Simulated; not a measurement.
**BeS under compression: one row to predict**

It was relaxed at this level from a cell as deposited in COD.

Method: DFT PBE, scalar-relativistic, plane waves, PAW. The final run on the 2-atom cell used 420 eV, a Γ-centred 8×8×8 mesh, 0.02 eV smearing and no spin polarisation.

```
Be S
1.0
     0.00000    2.43792    2.43792
     2.43792    0.00000    2.43792
     2.43792    2.43792    0.00000
Be S
1 1
Direct
  0.00000 0.00000 0.00000
  0.75000 0.75000 0.75000
```

The cell was set to several volumes, with shape and atoms relaxed at each where symmetry leaves them free. Pressure is positive in compression, and energies count from the lowest row.

```
row  V (Å³/atom)  P (GPa)  ΔE (meV/atom)  gap on mesh (eV)
  1       12.751    15.14           74.3              2.83
  2       13.186    10.50           39.7              2.92
  3       13.620        ?              ?                 ?
  4       14.055     3.02            4.0              3.08
  5       14.490     0.02            0.0              3.14
  6       14.924    -2.58            3.6              3.21
  7       15.359    -4.83           13.7              3.26
  8       15.939    -7.38           35.9              3.33
```

Problem. Find B = −V·ΔP/ΔV from rows 4 and 6 and from rows 1 and 2, and from the two its slope B′ and its value B0 at zero pressure.

Solution. Rows 4 and 6 give −(14.055 + 14.924)/2 × (-2.58 − (3.02))/(14.924 − 14.055) = 93.4 GPa at a mean pressure of 0.22 GPa. Rows 1 and 2 give −(12.751 + 13.186)/2 × (10.50 − (15.14))/(13.186 − 12.751) = 138.3 GPa at a mean pressure of 12.82 GPa. So B′ = (138.3 − 93.4)/(12.82 − (0.22)) = 3.56 and B0 = 93.4 − 3.56 × (0.22) = 92.6 GPa. A third-order Birch–Murnaghan fit to all the energies gives B0 = 92.9 GPa and B′ = 3.8.

Problem. Estimate the pressure and energy of row 3.

Solution. From row 5, V0 = 14.490 × (1 + (0.02)/92.6) = 14.493 Å³/atom. Murnaghan's form P = (B0/B′)·[(V0/V)^B′ − 1] gives (92.6/3.56) × [(14.493/13.620)^3.56 − 1] = 6.44 GPa; the computed pressure is 6.49 GPa, so the estimate is off by -0.05 GPa. The work of compression from row 4, with the mean of the two pressures, gives ΔE = 4.0 + (6.44 + 3.02)/2 × (14.055 − 13.620)/160.2 × 1000 = 16.8 meV/atom (1 eV/Å³ = 160.2 GPa); the computed value is 16.8 meV/atom.

Problem. Fit the gap against pressure through the other rows and estimate it at the computed pressure of row 3.

Solution. Over the 7 rows the mean pressure is 1.9843 GPa and the mean gap is 3.110 eV. The sums of products of deviations are S_xx = 405.5 and S_xy = -8.93, so the slope is -8.93/405.5 = -0.02202 (r = -1.00, rms misfit 0.01 eV). At 6.49 GPa the line gives 3.110 + (-0.02202) × (6.49 − 1.9843) = 3.01 eV. The computed value is 3.00 eV, so the line is off by +0.01 eV, no more than the largest miss among the fitted rows (0.01 eV).

Kohn–Sham gaps at this level usually fall short of measured ones. All volumes keep the k mesh of the relaxed cell. A later test with randomly moved atoms came back to the same energy, though modes that don't fit the test's cell weren't probed.

Wall times with 2 atoms in the input, where recorded: PBE single point (7 runs), 0.74 to 0.94 s each; PBE cell relaxation, 3.4 s. They ran on one thread of Intel Xeon Platinum 8488C (Sapphire Rapids). Launch command: `dft run input.yaml --threads 1 --pin off --max-ram 2560MiB --backend cpu --events-out ev --progress --plain --runs-dir out`. Each time covers all that its run computed. The hosts were shared, so the times are rough. The program was a development build.
